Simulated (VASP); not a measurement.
# GaN (F-43m) in VASP: a series of runs

One crystal, GaN, is run at these levels: PBE0, PBE-EpsX, PBE, LDA; tasks: band structure.

Everything below comes from runs of VASP 6.6.1. Logs are shortened: lines on timing, memory, paths and dates and some standing lists are left out, and cuts for length are marked.

**What was measured.**

A printed reference work, textbook reports, for a bulk crystal of GaN at 0 K: band gap 3.299 eV (direct).

How close the calculation comes is told below.

### Step 1. The crystal as given

The structure is cubic, space group F-43m (No. 216). Conventional cell: a = 4.495 Å, b = 4.495 Å, c = 4.495 Å, α = 90.00°, β = 90.00°, γ = 90.00°. Ga (site symmetry -43m) is surrounded by 4 N at 1.95 Å. N (site symmetry -43m) is surrounded by 4 Ga at 1.95 Å.

The cell is a database's computed one.

### Step 2. Band structure, PBE0

POSCAR

```
GaN                                     
1.0
    0.0000000000      2.2475536576      2.2475536576
    2.2475536576     -0.0000000000      2.2475536576
    2.2475536576      2.2475536576     -0.0000000000
  Ga              N             
     1     1
Direct
     0.0000000000000000    0.0000000000000000    0.0000000000000000
     0.7500000000000000    0.7500000000000000    0.7500000000000000
```

INCAR.step1

```
  PREC = Accurate
  ENCUT = 520
  EDIFF = 1E-5
  ISMEAR = 0
  SIGMA = 0.03
  LREAL = F
  LASPH = T
  NELM = 80
  ALGO = Normal
  ISIF = 2
  LWAVE = T
  LCHARG = F
  NBANDS = 16
  KPAR = 4
  GGA = PE
```

INCAR.step2

```
  PREC = Accurate
  ENCUT = 520
  EDIFF = 1E-6
  ISMEAR = 0
  SIGMA = 0.03
  LREAL = F
  LASPH = T
  NELM = 80
  ALGO = Normal
  ISIF = 2
  LWAVE = F
  LCHARG = F
  GGA = PE
  LHFCALC = T
  AEXX = 0.25
  PRECFOCK = Fast
  HFRCUT = -1
  NBANDS = 16
  KPAR = 4
  ISTART = 1
```

KPOINTS

```
Automatic mesh
0
Gamma
  6 6 6
```

KPOINTS_OPT

```
explicit points
6
Reciprocal
 0.0000000000  0.0000000000  0.0000000000 1
 0.3750000000  0.3750000000  0.7500000000 1
 0.5000000000  0.5000000000  0.5000000000 1
 0.6250000000  0.2500000000  0.6250000000 1
 0.5000000000  0.2500000000  0.7500000000 1
 0.5000000000  0.0000000000  0.5000000000 1
```

Potentials or basis: VASP PAW PBE potentials, release 64 (Ga_d, N).

Launch:

```console
cat potpaw_PBE.64/Ga_d/POTCAR potpaw_PBE.64/N/POTCAR > POTCAR
cp INCAR.step1 INCAR
mpirun -np 4 vasp_std > vasp.out
cp INCAR.step2 INCAR
mpirun -np 4 vasp_std > vasp.out
```

OUTCAR:

```text
PREC = Accurate
   ENCUT = 520
   EDIFF = 1E-6
   ISMEAR = 0
   LREAL = F
   LASPH = T
   NELM = 80
   ISIF = 2
   GGA = PE
   LHFCALC = T
   AEXX = 0.25
   PRECFOCK = Fast
   ISTART = 1

 ion  position               nearest neighbor table
   1  0.000  0.000  0.000-   2 1.95   2 1.95   2 1.95   2 1.95
   2  0.750  0.750  0.750-   1 1.95   1 1.95   1 1.95   1 1.95

  LATTYP: Found a face centered cubic cell.
 ALAT       =     4.4951073152

  Lattice vectors:

 A1 = (   0.0000000000,   2.2475536576,   2.2475536576)
 A2 = (   2.2475536576,   0.0000000000,   2.2475536576)
 A3 = (   2.2475536576,   2.2475536576,   0.0000000000)

Analysis of symmetry for initial positions (statically):
=====================================================================
 Subroutine PRICEL returns:
 Original cell was already a primitive cell.

 Routine SETGRP: Setting up the symmetry group for a
 face centered cubic supercell.

 Subroutine GETGRP returns: Found 24 space group operations
 (whereof 24 operations were pure point group operations)
 out of a pool of 48 trial point group operations.

The static configuration has the point symmetry T_d .

Analysis of symmetry for dynamics (positions and initial velocities):
=====================================================================
 Subroutine PRICEL returns:
 Original cell was already a primitive cell.

 Routine SETGRP: Setting up the symmetry group for a
 face centered cubic supercell.

 Subroutine GETGRP returns: Found 24 space group operations
 (whereof 24 operations were pure point group operations)
 out of a pool of 48 trial point group operations.

The dynamic configuration has the point symmetry T_d .

 Subroutine INISYM returns: Found 24 space group operations
 (whereof 24 operations are pure point group operations),
 and found     1 'primitive' translations

----------------------------------------------------------------------------------------

                                     Primitive cell

  volume of cell :      22.7070

  direct lattice vectors                    reciprocal lattice vectors
     0.000000000  2.247553658  2.247553658    -0.222464099  0.222464099  0.222464099
     2.247553658  0.000000000  2.247553658     0.222464099 -0.222464099  0.222464099
     2.247553658  2.247553658  0.000000000     0.222464099  0.222464099 -0.222464099

  length of vectors
     3.178520865  3.178520865  3.178520865     0.385319123  0.385319123  0.385319123

[... 80 lines left out ...]
   TEBEG  =    0.0;   TEEND  =   0.0 temperature during run
   PSTRESS=    0.0 pullay stress
   NELECT =      18.0000    total number of electrons
   NUPDOWN=      -1.0000    fix difference up-down
   EMIN   =  10.00;   EMAX   =-10.00  energy-range for DOS
   EFERMI =   0.00;   METHOD = LEGACY
   ISMEAR =     0;   SIGMA  =   0.03  broadening in eV -4-tet -1-fermi 0-gaus
   EFERMI_NEDOS =   21; number of points for ismear=-14 and -15
   IALGO  =     38    algorithm
   IMIX   =      1    mixing-type and parameters
     AMIX     =   0.40;   BMIX     =  1.00
     AMIX_MAG =   1.60;   BMIX_MAG =  1.00
  volume/ion in A,a.u.               =      11.35        76.62
  Fermi-wavevector in a.u.,A,eV,Ry     =   1.515115  2.863152 31.233173  2.295573
  Thomas-Fermi vector in A             =   2.624682
   LORBIT       =      0    0 simple, 1 ext, 2 COOP (PROOUT), +10 PAW based schemes
   GGA     = PE    functional components
   LHFCALC =     T    Hartree Fock is set to
   PRECFOCK=fast      Normal, Fast or Accurate (Low or Medium for compatibility)
   ENCUT4O =  -1.0   cutoff for four orbital integrals eV
   NKREDX  =     1    reduce k-point grid by
   NKREDY  =     1    reduce k-point grid by
   NKREDZ  =     1    reduce k-point grid by
   AEXX    =    0.2500 exact exchange contribution
   HFSCREEN=    0.0000 screening length (either q_TF or 0.3 A-1)
   HFSCREENC=   0.0000 screening length for correlation (either q_TF or 0.3 A-1)
   ENCUTFOCK=  -1.0 apply spherical cutoff to Coloumb kernel
   IVDW    =     0    specifies the selected vdW correction
   LEPSILON=     F    determine dielectric tensor
   LRPA    =     F    only Hartree local field effects (RPA)
 non-spin polarized calculation
 Gauss-broadening in eV      SIGMA  =   0.03
  energy-cutoff  :      520.00
  volume of cell :       22.71
 maximum number of plane-waves:       624
  NGX = 14; NGY = 14; NGZ = 14

 number of electron      18.0000010 magnetization

 Free energy of the ion-electron system (eV)
  ---------------------------------------------------
  ext. energy  EPLUGINS =         0.00000000
  ---------------------------------------------------
  free energy    TOTEN  =       -15.65114621 eV

  energy without entropy =      -15.65114621  energy(sigma->0) =      -15.65114621

 E-fermi :   4.3216     XC(G=0):  -9.1940

 val. band max:        4.1696512094   @ k =   0.0000   0.0000   0.0000
 cond. band min:       7.9108037022   @ k =   0.0000   0.0000   0.0000
 fundamental gap:      3.7411524929
 Fermi energy:         4.3216141170

 k-point     1 :       0.0000    0.0000    0.0000
  band No.  band energies     occupation
      1     -13.3897      2.00000
      2     -11.4391      2.00000
      3     -11.4391      2.00000
      4     -11.4391      2.00000
      5     -11.1147      2.00000
      6     -11.1147      2.00000
[... 281 lines left out ...]
      3     -11.2442      2.00000
      4     -11.1365      2.00000
      5     -11.0789      2.00000
      6      -8.7182      2.00000
[... 8 lines left out ...]
     15      27.4692      0.00000
     16      30.2014      0.00000

------------------------ aborting loop because EDIFF is reached ----------------------------------------

  FORCE on cell =-STRESS in cart. coord.  units (eV):
  Direction    XX          YY          ZZ          XY          YZ          ZX
  --------------------------------------------------------------------------------------
  -------------------------------------------------------------------------------------
  Total        0.0274304      0.0274304      0.0274304      0.0000000      0.0000000     -0.0000000
  in kB        1.9354505      1.9354505      1.9354505      0.0000000      0.0000000     -0.0000000
  external PRESSURE =       1.9354505 kB  Pullay stress =       0.0000000 kB

 VOLUME and BASIS-vectors are now :
 -----------------------------------------------------------------------------
  energy-cutoff  :      520.00
  volume of cell :       22.71
      direct lattice vectors                 reciprocal lattice vectors
     0.000000000  2.247553658  2.247553658    -0.222464099  0.222464099  0.222464099
     2.247553658  0.000000000  2.247553658     0.222464099 -0.222464099  0.222464099
     2.247553658  2.247553658  0.000000000     0.222464099  0.222464099 -0.222464099

 POSITION                                       TOTAL-FORCE (eV/Angst)
 -----------------------------------------------------------------------------------
      0.00000      0.00000      0.00000        -0.000000     -0.000000      0.000000
      3.37133      3.37133      3.37133         0.000000      0.000000     -0.000000
 -----------------------------------------------------------------------------------
    total drift:                                0.000008      0.000023      0.000010

  FREE ENERGIE OF THE ION-ELECTRON SYSTEM (eV)
  ---------------------------------------------------
  free  energy   TOTEN  =       -15.6511462126 eV

  energy  without entropy=      -15.6511462126  energy(sigma->0) =      -15.65114621
```

Run time: 3.4 min. Hardware: 4 MPI ranks of Intel Xeon Platinum 8488C (Sapphire Rapids), shared host; peak memory 0.16 GiB.

What came out:

* Free energy: -15.6511 eV
* Pressure: 0.2 GPa
* Band gap on the k mesh: 3.74 eV, direct
* Band gap along the path: 3.74 eV, direct

Levels at points of the mesh, in eV from the valence-band top:
| k point | band 7 | band 8 | band 9 | band 10 | band 11 | band 12 |
| --- | --- | --- | --- | --- | --- | --- |
| (0.00, 0.00, 0.00) | 0.00 | 0.00 | 0.00 | 3.74 | 12.73 | 12.73 |
| (0.50, 0.00, 0.00) | -7.65 | -1.06 | -1.06 | 6.88 | 11.23 | 12.71 |
| (0.50, 0.50, 0.00) | -6.65 | -2.96 | -2.96 | 5.19 | 8.94 | 14.41 |

Caveat: the PAW data sets were made with another functional, which shifts forces and pressure a little.

### Step 3. Band structure, PBE-EpsX

POSCAR is that of step 2.

INCAR.step1

```
  PREC = Accurate
  ENCUT = 520
  EDIFF = 1E-8
  ISMEAR = 0
  SIGMA = 0.03
  LREAL = F
  LASPH = T
  NELM = 80
  ALGO = Normal
  ISIF = 2
  LWAVE = F
  LCHARG = F
  KPAR = 4
  GGA = PE
  LEPSILON = T
```

KPOINTS.step1

```
Automatic mesh
0
G
  10 10 10
  0 0 0
```

INCAR.step2

```
  PREC = Accurate
  ENCUT = 520
  EDIFF = 1E-5
  ISMEAR = 0
  SIGMA = 0.03
  LREAL = F
  LASPH = T
  NELM = 80
  ALGO = Normal
  ISIF = 2
  LWAVE = T
  LCHARG = F
  NBANDS = 16
  KPAR = 4
  GGA = PE
```

KPOINTS.step2

```
Automatic mesh
0
Gamma
  6 6 6
```

INCAR.step3

```
  PREC = Accurate
  ENCUT = 520
  EDIFF = 1E-6
  ISMEAR = 0
  SIGMA = 0.03
  LREAL = F
  LASPH = T
  NELM = 80
  ALGO = Normal
  ISIF = 2
  LWAVE = F
  LCHARG = F
  GGA = PE
  LHFCALC = T
  AEXX = 0.1682
  PRECFOCK = Fast
  HFRCUT = -1
  NBANDS = 16
  KPAR = 4
  ISTART = 1
```

KPOINTS.step3

```
Automatic mesh
0
Gamma
  6 6 6
```

KPOINTS_OPT is that of step 2.

Potentials or basis: VASP PAW PBE potentials, release 64 (Ga_d, N).

Launch:

```console
cat potpaw_PBE.64/Ga_d/POTCAR potpaw_PBE.64/N/POTCAR > POTCAR
cp INCAR.step1 INCAR
cp KPOINTS.step1 KPOINTS
mpirun -np 4 vasp_std > vasp.out
cp INCAR.step2 INCAR
cp KPOINTS.step2 KPOINTS
mpirun -np 4 vasp_std > vasp.out
cp INCAR.step3 INCAR
cp KPOINTS.step3 KPOINTS
mpirun -np 4 vasp_std > vasp.out
```

Wall time 4.6 min (4 MPI ranks of Intel Xeon Platinum 8488C (Sapphire Rapids), shared host); peak memory 0.25 GiB.

The run converged. Its results:

| Property | Result |
| --- | --- |
| Free energy | -14.4818 eV |
| Pressure | 2.2 GPa |
| Band gap on the k mesh | 3.08 eV, direct |
| Band gap along the path | 3.08 eV, direct |

Levels at points of the mesh, in eV from the valence-band top:
```
           k point  band 6  band 7  band 8  band 9  band 10  band 11  band 12  band 13
(0.00, 0.00, 0.00)  -14.58    0.00    0.00    0.00     3.08    11.94    11.94    11.94
(0.50, 0.00, 0.00)  -13.08   -7.48   -1.04   -1.04     6.15    10.42    11.95    11.95
(0.50, 0.50, 0.00)  -12.57   -6.50   -2.89   -2.89     4.57     8.21    13.53    15.96
```

Caveat: the PAW data sets were made with another functional, which shifts forces and pressure a little.

### Step 4. Band structure, PBE

INCAR

```
PREC     = Accurate       # precision mode
ENCUT    = 520            # plane-wave cutoff, eV
EDIFF    = 1E-7           # SCF threshold, eV
ISMEAR   = 0              # smearing method
SIGMA    = 0.03           # smearing width, eV
LREAL    = False          # projectors in reciprocal space
LASPH    = True           # aspherical terms in the spheres
NELM     = 80             # most SCF steps
ALGO     = Fast           # electronic algorithm
ISIF     = 2              # what is computed and relaxed
LWAVE    = False          # write WAVECAR
LCHARG   = False          # write CHGCAR
GGA      = PE             # functional
NBANDS   = 16             # bands
```

KPOINTS

```
Automatic mesh
0
Gamma
  10 10 10
```

POSCAR

```
GaN                                     
1.0
    0.0000000000      2.2475536579      2.2475536579
    2.2475536579      0.0000000000      2.2475536579
    2.2475536579      2.2475536579     -0.0000000000
  Ga              N             
     1     1
Direct
     0.0000000000000000    0.0000000000000000    0.0000000000000000
     0.7500000000000000    0.7500000000000000    0.7500000000000000
```

KPOINTS_OPT

```
explicit points
302
Reciprocal
 0.0000000000  0.0000000000  0.0000000000 1
 0.0263157895  0.0000000000  0.0263157895 1
 0.0526315789  0.0000000000  0.0526315789 1
 0.0789473684  0.0000000000  0.0789473684 1
 0.1052631579  0.0000000000  0.1052631579 1
 0.1315789474  0.0000000000  0.1315789474 1
[... 294 lines left out ...]
 0.5088762800  0.0177525500  0.5088762800 1
 0.4911237200 -0.0177525500  0.4911237200 1
```

Launch:

```console
cat potpaw_PBE.64/Ga_d/POTCAR potpaw_PBE.64/N/POTCAR > POTCAR
mpirun -np 1 vasp_std > vasp.out
```

Run time: 25 s. Hardware: 1 thread of Intel Xeon 6975P-C (Granite Rapids), shared host; peak memory 0.16 GiB.

Results (log left out):

```yaml
Free_energy: -12.1365 eV
Pressure: 6.6 GPa
Band_gap_on_the_k_mesh: 1.78 eV, direct
Band_gap_along_the_path: 1.78 eV, direct
```

Levels at the corners of the path, in eV from the valence-band top:
| point | band 7 | band 8 | band 9 | band 10 | band 11 | band 12 |
| --- | --- | --- | --- | --- | --- | --- |
| Γ | 0.00 | 0.00 | 0.00 | 1.78 | 10.35 | 10.35 |
| X | -6.16 | -2.73 | -2.73 | 3.35 | 6.71 | 11.76 |
| X | -6.16 | -2.73 | -2.73 | 3.35 | 6.71 | 11.76 |
| W | -5.73 | -3.72 | -3.68 | 6.24 | 8.46 | 10.33 |
| W | -5.73 | -3.72 | -3.68 | 6.24 | 8.46 | 10.33 |
| K | -5.90 | -4.29 | -2.19 | 5.01 | 7.92 | 11.13 |
| K | -5.90 | -4.29 | -2.19 | 5.01 | 7.92 | 11.13 |
| Γ | 0.00 | 0.00 | 0.00 | 1.78 | 10.35 | 10.35 |
| Γ | 0.00 | 0.00 | 0.00 | 1.78 | 10.35 | 10.35 |
| L | -7.09 | -0.98 | -0.98 | 4.69 | 8.77 | 10.41 |
| L | -7.09 | -0.98 | -0.98 | 4.69 | 8.77 | 10.41 |
| U | -5.90 | -4.29 | -2.19 | 5.01 | 7.92 | 11.13 |
| U | -5.90 | -4.29 | -2.19 | 5.01 | 7.92 | 11.13 |
| W | -5.73 | -3.72 | -3.68 | 6.24 | 8.46 | 10.33 |
| W | -5.73 | -3.72 | -3.68 | 6.24 | 8.46 | 10.33 |
| L | -7.09 | -0.98 | -0.98 | 4.69 | 8.77 | 10.41 |
| L | -7.09 | -0.98 | -0.98 | 4.69 | 8.77 | 10.41 |
| K | -5.90 | -4.29 | -2.19 | 5.01 | 7.92 | 11.13 |
| U | -5.90 | -4.29 | -2.19 | 5.01 | 7.92 | 11.13 |
| X | -6.16 | -2.73 | -2.73 | 3.35 | 6.71 | 11.76 |

(Part 1 of 2 ends here.)
